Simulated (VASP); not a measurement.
Runs of VASP 6.6.1 on CaSi2. The structure is trigonal, space group P-3m1 (No. 164). Conventional cell: a = 3.850 Å, b = 3.850 Å, c = 5.200 Å, α = 90.00°, β = 90.00°, γ = 120.00°. Ca (site symmetry -3m) is surrounded by 6 Si at 3.04 Å. Si (site symmetry 3m) is surrounded by 3 Si at 2.45 Å. Measurements of this composition are mostly on another form, of space group No. 166.

```csv
task,cell,k mesh,cutoff (eV),gap on the mesh (eV),pressure (GPa),relaxed volume (Å³/atom),largest force (eV/Å)
relaxation of cell and atoms,relaxed,6 × 6 × 4,600,none,0.0,(b),-
single point,"P-3m1, 21.57 Å³/atom",12 × 12 × 10,520,none,0.0,-,0.01
single point,"P-3m1, 21.56 Å³/atom",6 × 6 × 4,520,none,-0.1,-,0.03
relaxation of cell and atoms,relaxed,12 × 12 × 10,600,none,0.0,(a),-
```

Alike in all rows: level PBE; potentials or basis VASP PAW PBE potentials, release 64 (Ca_sv, Si); no spin polarisation; smearing gaussian 0.1 eV.

Estimate the missing entries.

(a) 21.60; (b) 21.65.

A gap of «none» marks a metal or a gap under the smearing width.

Wall-clock times with 3 atoms in the input: PBE single point (2 runs), 20 s to 1.9 min each; PBE cell relaxation (2 runs), 2.5 to 5.1 min each. They ran on one MPI rank of Intel Xeon Platinum 8259CL (Skylake/Cascade Lake). Each time covers all that its run computed. The hosts were shared with other jobs, which can slow a run.
